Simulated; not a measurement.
# In2Ge2O7: the band gap up the ladder of functionals

The task here is to estimate one member of a computed series from the others.

Program: an electronic-structure code. PAW datasets, plane waves. Spin-unpolarised throughout; all numbers are computed.

## The structure to begin with

The cell was relaxed beforehand with r2SCAN.

The symmetry is C2/m (No. 12, monoclinic); conventional cell a = 6.701 Å, b = 8.823 Å, c = 4.944 Å, β = 102.5°, 12.97 Å³ an atom. Around In lie 6 O at 2.13–2.23 Å; around Ge lie 4 O at 1.73–1.76 Å; around O lie 1 Ge at 1.76 Å and 2 In at 2.13–2.23 Å; around O lie 2 Ge at 1.73 Å; around O lie 1 Ge at 1.75 Å and 2 In at 2.18 Å.

Structure file:

```cif
data_structure
_symmetry_space_group_name_H-M 'C2/m'
_symmetry_Int_Tables_number 12
_cell_length_a 6.7009
_cell_length_b 8.8231
_cell_length_c 4.9444
_cell_angle_alpha 90.000
_cell_angle_beta 102.474
_cell_angle_gamma 90.000
_cell_volume 285.42
loop_
_atom_site_label
_atom_site_type_symbol
_atom_site_symmetry_multiplicity
_atom_site_Wyckoff_symbol
_atom_site_fract_x
_atom_site_fract_y
_atom_site_fract_z
_atom_site_occupancy
In1 In 4 g 0.50000 0.19285 0.00000 1
Ge1 Ge 4 i 0.76617 0.00000 0.59295 1
O1 O 8 j 0.23991 0.83462 0.21162 1
O2 O 2 c 0.00000 0.00000 0.50000 1
O3 O 4 i 0.40865 0.00000 0.72695 1
```

The first run:

Contents of input.yaml:

```yaml
crystal:
  lattice:
    - [3.3504614838, -4.4115341927, -0.0011634193]
    - [3.3504614838, 4.4115341927, -0.0011634193]
    - [-1.0662511487, 0.0, 4.8280170962]
  atoms:
    - { symbol: In, position: [0.30715407, 0.69284593, 0.0] }
    - { symbol: In, position: [0.69284593, 0.30715407, 0.0] }
    - { symbol: Ge, position: [0.7661739812, 0.7661739812, 0.5929513817] }
    - { symbol: Ge, position: [0.2338260188, 0.2338260188, 0.4070486183] }
    - { symbol: O, position: [0.4052901189, 0.0745375475, 0.2116161697] }
    - { symbol: O, position: [0.9254624525, 0.5947098811, 0.7883838303] }
    - { symbol: O, position: [0.5947098811, 0.9254624525, 0.7883838303] }
    - { symbol: O, position: [0.0745375475, 0.4052901189, 0.2116161697] }
    - { symbol: O, position: [0.0, 0.0, 0.5] }
    - { symbol: O, position: [0.4086543127, 0.4086543127, 0.7269450231] }
    - { symbol: O, position: [0.5913456873, 0.5913456873, 0.2730549769] }
kpoints:
  mp_grid: { grid: [6, 6, 6] }
  band_path:
    path:
      - [[0.0, 0.0, 0.0], [-0.5, 0.5, 3.94962617897e-17], [-0.5, 0.5, 0.5], [2.439749651574e-21, 2.887179714171e-21, 0.5], [0.0, 0.0, 0.0]]
      - [[-0.5, -3.699934842583e-17, 0.5], [0.0, 0.0, 0.0], [-0.5, -3.188603958205e-17, -1.933613832575e-17]]
    npoints: 10
hamiltonian:
  xc: pbe
scf:
  occupations: { method: fermi_dirac, width: 0.02 }
  n_extra_bands: 6
output:
  forces: true
  stress: true
  eigenvalues: true
  write_density: true
  write_potential: true
  elf: true
  volumetric_format: npy
```

Steps of the session up to this table: PBE band path; Single point with r2SCAN; Single point with HSE06; PBE+SOC; PBE0 at the same geometry.

One table of the session follows, with a row left open; its other results are not shown here.

| level | gap (eV) |
| --- | --- |
| PBE | 2.13 |
| r2SCAN | 2.75 |
| HSE06 | 3.87 |
| PBE+SOC | ? |
| PBE0 | 4.58 |

**Question.** Estimate the row for PBE+SOC.

As computed: gap (eV): 2.14. In the column «gap (eV)» it lies between PBE (2.13) and r2SCAN (2.75).

Meshes: PBE 6×6×6, r2SCAN 6×6×6, HSE06 4×4×4, PBE+SOC 6×6×6, PBE0 4×4×4

In words: PBE gives the least gap, 2.13 eV, and PBE0 the largest, 4.58 eV. Against HSE06, PBE is short by 1.74 eV, at 55 % of it, and r2SCAN 71 %. PBE0 lies 0.72 eV above HSE06, which differs from it by screening the long-range exchange.

To keep in mind: Warnings in the runs' records: stress scf threshold loose, stress exchange threshold loose.

Timing: 5 timed runs behind this (inputs of 11 atoms) needed 5 to 77 s of wall time each (median 17 s), on one NVIDIA H100 GPU, with 2 threads of AMD EPYC 7R13 (Zen 3). Among them: r2SCAN single point, 5 s; PBE band structure, 8.4 s; HSE06 single point, 62 s; PBE0 single point, 77 s. Each time covers all that its run computed. The hosts were shared, and the program was a development build.
